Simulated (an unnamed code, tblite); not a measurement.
# Rb$_{2}$Pt$_{3}$S$_{4}$ with GFN1-xTB from a Python script

These are simulated results from tblite 0.8.0, not measurements. The cell began as a measured structure and was relaxed with r2SCAN in plane waves (unnamed code). All runs are without spin polarisation.

The symmetry is Fmmm (No. 69, orthorhombic); conventional cell a = 6.407 Å, b = 10.915 Å, c = 13.078 Å, 25.41 Å³ an atom. Rb has 8 S at 3.57–3.72 Å and 6 Pt at 3.74–3.77 Å; Pt has 4 S at 2.36 Å and 4 Rb at 3.77 Å; Pt has 4 S at 2.36 Å and 4 Rb at 3.74 Å; S has 3 Pt at 2.36 Å and 4 Rb at 3.57–3.72 Å.

tblite solves periodic systems at the zone centre alone, so the script builds a cluster of 2×1×1 conventional cells (72 atoms), which folds in a coarse mesh of k points.

The script, run.py:

```python
import json
from ase import Atoms
from ase.build import make_supercell
from ase.units import Bohr, GPa, Hartree
from tblite.interface import Calculator

atoms = Atoms(['Rb', 'Rb', 'Pt', 'Pt', 'Pt', 'S', 'S', 'S', 'S'],
              cell=[[0.0, 5.45772167, 6.53903511], [3.20363826, 0.0, 6.53903511], [3.20363826, 5.45772167, 0.0]],
              scaled_positions=[[0.347607129, 0.347607129, 0.652392871], [0.652392871, 0.652392871, 0.347607129], [0.0, 0.0, 0.0], [0.0, 0.0, 0.5], [0.5, 0.5, 0.0], [0.281007243, 0.945805534, 0.054194466], [0.945805534, 0.281007243, 0.718992757], [0.718992757, 0.054194466, 0.945805534], [0.054194466, 0.718992757, 0.281007243]],
              pbc=True)
cluster = make_supercell(atoms, [[-2, 2, 2], [1, -1, 1], [1, 1, -1]])
calc = Calculator('GFN1-xTB', cluster.numbers, cluster.positions / Bohr, lattice=cluster.cell[:] / Bohr, periodic=cluster.pbc)
calc.set('temperature', 0.02 / Hartree)
calc.set('max-iter', 150)
res = calc.singlepoint()
levels = res.get('orbital-energies') * Hartree
nv = round(res.get('orbital-occupations').sum() / 2)
cells = len(cluster) // len(atoms)
out = {'energy_per_cell': res.get('energy') * Hartree / cells, 'homo': levels[nv - 1], 'lumo': levels[nv],
       'stress': (-res.get('virial') * Hartree / cluster.get_volume() / GPa).tolist(), 'charges': res.get('charges')[:len(atoms)].tolist(), 'electrons': 2 * nv / cells}
json.dump(out, open('results.json', 'w'))
for key, value in out.items():
    print(key, value)
```

Command: `python run.py`.

The log:

```
------------------------------------------------------------
  cycle        total energy    energy error   density error
------------------------------------------------------------
      1     -234.1204694323  -2.3380857E+02   6.7966530E-01
      2     -223.1300987087   1.0990371E+01   4.4386648E-01
      3      3455.268727052   3.6783988E+03   2.2222585E+00
      4     -168.9326430264  -3.6242014E+03   2.9971750E-01
      5     -218.8487314299  -4.9916088E+01   1.3537560E-01
      6     -233.4851432800  -1.4636412E+01   3.5822587E-02
      7     -233.6407366522  -1.5559337E-01   3.2402845E-02
      8     -234.1458217310  -5.0508508E-01   1.6276643E-02
      9     -234.3357706034  -1.8994887E-01   4.9229914E-03
     10     -234.3512838256  -1.5513222E-02   2.2058478E-03
     11     -234.3536160659  -2.3322402E-03   7.2818481E-04
     12     -234.3538439436  -2.2787772E-04   4.6010377E-04
     13     -234.3539765038  -1.3256019E-04   1.7094724E-04
     14     -234.3539960768  -1.9572986E-05   3.6567340E-05
     15     -234.3539967086  -6.3189253E-07   3.8622794E-06
------------------------------------------------------------

energy_per_cell -797.1371338490386
homo 20.06267276344643
lumo 21.85092554373938
stress [[-5.096377470773225, 0.00017049444214812062, -0.0001388463422050726], [0.0001704944421481196, -7.332722596239699, -0.0003395298796916578], [-0.00013884634220513218, -0.00033952987969175914, 2.1734103165050516]]
charges [0.6555820016430327, 0.6553180639395709, -0.10271279520230803, -0.1150278836660491, -0.11416742656655299, -0.24384904866480003, -0.2452466510057718, -0.24524760464074336, -0.2438500750876503]
electrons 56.0
```

The cycle table is in hartree for the whole cluster, and the lines after it are in eV (the energy for one cell). The printed stress is in GPa and positive in compression, and the pressure is its mean diagonal.

GFN1-xTB gives a gap of 1.79 eV. On the same cell, plane-wave PBE (unnamed code, 6×6×6 k points and the special points) gives a gap of 1.38 eV and r2SCAN a gap of 1.63 eV; on shared hosts these took about 20 and 42 core-seconds on the 9-atom cell. Spin-orbit coupling, left out in all these runs, can cut or reorder the gap by tenths of an eV, up to about 1 eV with Pb or Bi. xTB was fitted to molecules, so gaps, charges and pressures of solids can be far off, and the gap also depends on the size of the cluster.

The same script was run on cells scaled at fixed shape and fractional coordinates:

| volume (Å³/atom) | energy (meV/atom) | pressure (GPa, positive in compression) | gap (eV) |
| --- | --- | --- | --- |
| 22.36 | 31.1 | 7.88 | 2.16 |
| 23.88 | -12.1 | 1.16 | 1.98 |
| 25.41 | 0.0 | -3.42 | 1.79 |
| 26.93 | 48.5 | -6.58 | 1.62 |
| 28.46 | 122.2 | -8.77 | 1.46 |

A Birch-Murnaghan fit puts the minimum at 24.24 Å³/atom, 4.6 % below the given cell, with a bulk modulus of 82.7 GPa at fixed shape.

xTB was fitted mostly to molecules, and a small cluster samples few k points, so gaps, pressures and kinks along a curve can be far from a solid's.

Spin-orbit coupling is left out, which matters wherever the heavy atoms make up the band edges.
